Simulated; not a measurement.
The cell is IrAs3 (Im-3) from a database of computed structures; cell and atoms were relaxed with r2SCAN. Space group Im-3 (No. 204), cubic; a = 8.515 Å in the conventional setting, 19.29 Å³ an atom. Around As lie 2 Ir at 2.45 Å and 2 As at 2.47–2.59 Å; around Ir lie 6 As at 2.45 Å.

```
As Ir
1.0
    -4.25731    4.25731    4.25731
     4.25731   -4.25731    4.25731
     4.25731    4.25731   -4.25731
As Ir
12 4
Direct
  0.14507 0.34789 0.49295
  0.65211 0.79718 0.14507
  0.20282 0.85493 0.34789
  0.65211 0.50705 0.85493
  0.79718 0.14507 0.65211
  0.34789 0.20282 0.85493
  0.50705 0.85493 0.65211
  0.49295 0.14507 0.34789
  0.34789 0.49295 0.14507
  0.14507 0.65211 0.79718
  0.85493 0.34789 0.20282
  0.85493 0.65211 0.50705
  0.50000 0.50000 0.50000
  0.50000 0.00000 0.00000
  0.00000 0.50000 0.00000
  0.00000 0.00000 0.50000
```

3 runs of the program on this cell differ in the functional (and in the settings that go with it). Levels are in eV from each run's valence top; v1 is the last filled band, c1 the first empty one.

Run A, mean stress +3.3 GPa (compression positive):
```tsv
point	v4	v3	v2	v1	c1	c2
Γ	-1.50	-1.50	-1.40	0.00	0.15	0.15
H	-2.55	-2.16	-2.16	-2.16	0.80	0.80
N	-1.86	-1.70	-1.47	-1.35	0.50	0.66
P	-1.57	-1.57	-1.57	-1.22	0.31	1.22
```

Run B, mean stress 0.0 GPa (compression positive):
```tsv
point	v4	v3	v2	v1	c1	c2
Γ	-1.58	-1.58	-1.45	0.00	0.39	0.39
H	-2.59	-2.22	-2.22	-2.22	1.02	1.02
N	-1.92	-1.77	-1.52	-1.41	0.67	0.89
P	-1.63	-1.63	-1.63	-1.28	0.43	1.44
```

Run C, mean stress -2.0 GPa (compression positive):
```tsv
point	v4	v3	v2	v1	c1	c2
Γ	-1.70	-1.66	-1.66	0.00	0.80	0.80
H	-2.85	-2.34	-2.34	-2.34	1.28	1.28
N	-2.11	-1.91	-1.63	-1.54	1.03	1.26
P	-1.79	-1.79	-1.79	-1.32	0.76	1.84
```

Q: Match the runs to PBE, r2SCAN, HSE06.

A: A is PBE, B is r2SCAN, C is HSE06. In order of the gap: PBE 0.15, r2SCAN 0.39, HSE06 0.76 eV. The stress vanishes for r2SCAN, which relaxed the cell.

(Simulation; spin polarisation is off.)

No spin-orbit coupling is included; it can move band edges with weight on the heavy atoms by tenths of an eV.

The stress of a hybrid is loosely converged in these runs.

Wall times with 16 atoms in the input: PBE band structure, 13 s; r2SCAN single point, 19 s; r2SCAN relaxation, 19 s; PBE relaxation, 20 s; HSE06 single point, 5 min. They ran on one NVIDIA H100 GPU, with 2 threads of AMD EPYC 7R13 (Zen 3). This isn't a like-for-like benchmark. The hosts were shared, and the program was a development build.
